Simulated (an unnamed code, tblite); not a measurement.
## A script for K2TiCl6 (GFN1-xTB)

These are simulated results from tblite 0.8.0, not measurements. The cell began as a measured structure and was relaxed with r2SCAN in plane waves (unnamed code). All runs are without spin polarisation.

Space group Fm-3m (No. 225), cubic; a = 9.822 Å in the conventional setting, 26.32 Å³ an atom. K is surrounded by 12 Cl at 3.47 Å; Ti is surrounded by 6 Cl at 2.35 Å; Cl is surrounded by 1 Ti at 2.35 Å and 4 K at 3.47 Å.

tblite solves periodic systems at the zone centre alone, so the script builds a cluster of 1×1×1 conventional cells (36 atoms), which folds in a coarse mesh of k points.

run.py reads:

```python
import json
from ase import Atoms
from ase.build import make_supercell
from ase.units import Bohr, GPa, Hartree
from tblite.interface import Calculator

atoms = Atoms(['K', 'K', 'Ti', 'Cl', 'Cl', 'Cl', 'Cl', 'Cl', 'Cl'],
              cell=[[0.0, 4.91098153, 4.91098153], [4.91098153, 0.0, 4.91098153], [4.91098153, 4.91098153, 0.0]],
              scaled_positions=[[0.25, 0.25, 0.25], [0.75, 0.75, 0.75], [0.0, 0.0, 0.0], [0.76115003, 0.23884997, 0.23884997], [0.23884997, 0.76115003, 0.23884997], [0.23884997, 0.76115003, 0.76115003], [0.76115003, 0.23884997, 0.76115003], [0.23884997, 0.23884997, 0.76115003], [0.76115003, 0.76115003, 0.23884997]],
              pbc=True)
cluster = make_supercell(atoms, [[-1, 1, 1], [1, -1, 1], [1, 1, -1]])
calc = Calculator('GFN1-xTB', cluster.numbers, cluster.positions / Bohr, lattice=cluster.cell[:] / Bohr, periodic=cluster.pbc)
calc.set('temperature', 0.02 / Hartree)
calc.set('max-iter', 150)
res = calc.singlepoint()
levels = res.get('orbital-energies') * Hartree
nv = round(res.get('orbital-occupations').sum() / 2)
cells = len(cluster) // len(atoms)
out = {'energy_per_cell': res.get('energy') * Hartree / cells, 'homo': levels[nv - 1], 'lumo': levels[nv],
       'stress': (-res.get('virial') * Hartree / cluster.get_volume() / GPa).tolist(), 'charges': res.get('charges')[:len(atoms)].tolist(), 'electrons': 2 * nv / cells}
json.dump(out, open('results.json', 'w'))
for key, value in out.items():
    print(key, value)
```

Command: `python run.py`.

The log:

```
------------------------------------------------------------
  cycle        total energy    energy error   density error
------------------------------------------------------------
      1     -103.8154932602  -1.0369704E+02   6.4357553E-01
      2     -178.4883692994  -7.4672876E+01   2.0009532E+00
      3     -111.2347041688   6.7253665E+01   4.2838306E-01
      4     -53.28107659224   5.7953628E+01   6.6420267E-01
      5     -109.5896792207  -5.6308603E+01   3.0380872E-01
      6     -110.9028032366  -1.3131240E+00   2.4263076E-01
      7     -111.6708856917  -7.6808246E-01   1.8518256E-01
      8     -111.6522408570   1.8644835E-02   1.8772448E-01
      9     -111.6762119854  -2.3971128E-02   1.8322519E-01
     10     -112.0529594832  -3.7674750E-01   8.1214486E-02
     11     -112.1486790016  -9.5719518E-02   2.1791306E-02
     12     -112.1493328254  -6.5382379E-04   2.4995530E-02
     13     -112.1697953346  -2.0462509E-02   3.8223898E-03
     14     -112.1697557869   3.9547638E-05   2.8686634E-03
     15     -112.1699393894  -1.8360252E-04   3.9149856E-04
     16     -112.1699411095  -1.7200147E-06   1.1371680E-04
     17     -112.1699423516  -1.2421789E-06   4.5992692E-05
     18     -112.1699424394  -8.7797815E-08   4.4756365E-05
     19     -112.1699425506  -1.1114356E-07   1.6169599E-06
------------------------------------------------------------

energy_per_cell -763.074901768714
homo -5.887102513678283
lumo -4.104621152035307
stress [[-2.557327109444426, -3.1223642048309975e-06, -3.122364008020018e-06], [-3.1223642047930093e-06, -2.557327109435282, -3.122364156239283e-06], [-3.1223640079604714e-06, -3.122364156185907e-06, -2.5573271094413634]]
charges [0.6649612903722746, 0.6645258015369062, 0.7855419721431873, -0.3524616825005995, -0.35246168543560985, -0.35245085545873933, -0.3524508583936183, -0.35246168345772166, -0.3524508564158203]
electrons 48.0
```

The cycle table is in hartree for the whole cluster, and the lines after it are in eV (the energy for one cell). The printed stress is in GPa and positive in compression, and the pressure is its mean diagonal.

GFN1-xTB gives a gap of 1.78 eV. On the same cell, plane-wave PBE (unnamed code, 4×4×4 k points and the special points) gives a gap of 2.09 eV and r2SCAN a gap of 2.39 eV; on shared hosts these took about 5.8 and 16 core-seconds on the 9-atom cell. Semilocal gaps usually lie below measured ones. xTB was fitted to molecules, so gaps, charges and pressures of solids can be far off, and the gap also depends on the size of the cluster.

The same script was run on cells scaled at fixed shape and fractional coordinates:

```tsv
volume (Å³/atom)	energy (meV/atom)	pressure (GPa, positive in compression)	gap (eV)
23.16	-14.4	1.58	1.88
24.74	-17.3	-0.85	1.83
26.32	0.0	-2.56	1.78
27.90	31.1	-3.69	1.72
29.48	71.6	-4.47	1.66
```

A Birch-Murnaghan fit puts the minimum at 24.12 Å³/atom, 8.4 % below the given cell, with a bulk modulus of 35.6 GPa at fixed shape.

xTB was fitted mostly to molecules, and a small cluster samples few k points, so gaps, pressures and kinks along a curve can be far from a solid's.
